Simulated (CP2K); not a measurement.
Input of a CP2K 2026.2 run:

File inas_charges.inp:

```
&GLOBAL
  PROJECT inas_charges
  RUN_TYPE ENERGY_FORCE
  PRINT_LEVEL LOW
&END GLOBAL
&FORCE_EVAL
  METHOD QS
  STRESS_TENSOR ANALYTICAL
  &DFT
    BASIS_SET_FILE_NAME BASIS_MOLOPT_UZH
    POTENTIAL_FILE_NAME POTENTIAL_UZH
    &MGRID
      CUTOFF 450
      REL_CUTOFF 60
      NGRIDS 5
    &END MGRID
    &QS
      METHOD GPW
      EPS_DEFAULT 1.0E-10
    &END QS
    &KPOINTS
      SCHEME MONKHORST-PACK 7 7 4
      GAMMA_CENTERED T
      SYMMETRY T
      SYMMETRY_BACKEND SPGLIB
    &END KPOINTS
    &SCF
      SCF_GUESS ATOMIC
      EPS_SCF 1.0E-6
      MAX_SCF 100
      ADDED_MOS 14
      CHOLESKY OFF
      EPS_EIGVAL 1.0E-7
      &DIAGONALIZATION ON
        ALGORITHM STANDARD
      &END DIAGONALIZATION
      &MIXING ON
        METHOD BROYDEN_MIXING
        ALPHA 0.4
        BETA 1.5
        NBUFFER 8
      &END MIXING
      &SMEAR ON
        METHOD FERMI_DIRAC
        ELECTRONIC_TEMPERATURE [K] 580.226
      &END SMEAR
    &END SCF
    &XC
      &XC_FUNCTIONAL
        &GGA_X_PBE
        &END GGA_X_PBE
        &GGA_C_PBE
        &END GGA_C_PBE
      &END XC_FUNCTIONAL
    &END XC
    &PRINT
      &KPOINTS ON
      &END KPOINTS
      &MULLIKEN ON
      &END MULLIKEN
      &MO ON
        ENERGIES T
        OCCUPATION_NUMBERS T
        &EACH
          QS_SCF 0
        &END EACH
        ADD_LAST NUMERIC
      &END MO
      &LOWDIN ON
      &END LOWDIN
      &HIRSHFELD ON
        SHAPE_FUNCTION DENSITY
      &END HIRSHFELD
      &VORONOI ON
        VORONOI_RADII COVALENT
      &END VORONOI
    &END PRINT
  &END DFT
  &SUBSYS
    &CELL
      A 4.3113997005 0.0000000000 0.0000000000
      B -2.1556998503 3.7337816665 0.0000000000
      C 0.0000000000 0.0000000000 7.0887855800
      PERIODIC XYZ
    &END CELL
    &COORD
      SCALED
      In  0.3333333333 0.6666666667 0.0005881400
      In  0.6666666667 0.3333333333 0.5005881400
      As  0.3333333333 0.6666666667 0.3749118600
      As  0.6666666667 0.3333333333 0.8749118600
    &END COORD
    &KIND In
      BASIS_SET TZVP-MOLOPT-PBE-GTH-q13
      POTENTIAL GTH-PBE-q13
    &END KIND
    &KIND As
      BASIS_SET TZVP-MOLOPT-PBE-GTH-q5
      POTENTIAL GTH-PBE-q5
    &END KIND
    &PRINT
      &ATOMIC_COORDINATES ON
      &END ATOMIC_COORDINATES
      &CELL ON
      &END CELL
    &END PRINT
  &END SUBSYS
  &PRINT
    &FORCES ON
    &END FORCES
    &STRESS_TENSOR ON
    &END STRESS_TENSOR
  &END PRINT
&END FORCE_EVAL
```

Potentials or basis: POTENTIAL_UZH In GTH-PBE-q13, As GTH-PBE-q5; TZVP-MOLOPT-PBE-GTH basis.

Launch:

```sh
$ OMP_NUM_THREADS=1 cp2k.psmp -i inas_charges.inp -o inas_charges.out
```

Estimate the Mulliken charges.

In +0.22; As -0.22 e.

What does it give for the Hirshfeld charges?

In +0.20; As -0.20 e.

What does it give for the band gap on the k mesh?

None (metal or under the smearing width).

Predict the pressure.

2.4 GPa.

Forces on the atoms (eV/Å):
```
In   0.000  0.000  0.014
In   0.000  0.000  0.014
As   0.000  0.000 -0.013
As   0.000  0.000 -0.013
```

Caveat: the basis of atomic orbitals isn't converged, which shifts pressures, moduli and gaps.

Timing: the CP2K run behind this (4 atoms in its input) took 65 s on one thread of Arm Neoverse V2. The host was shared with other jobs, which can slow a run.
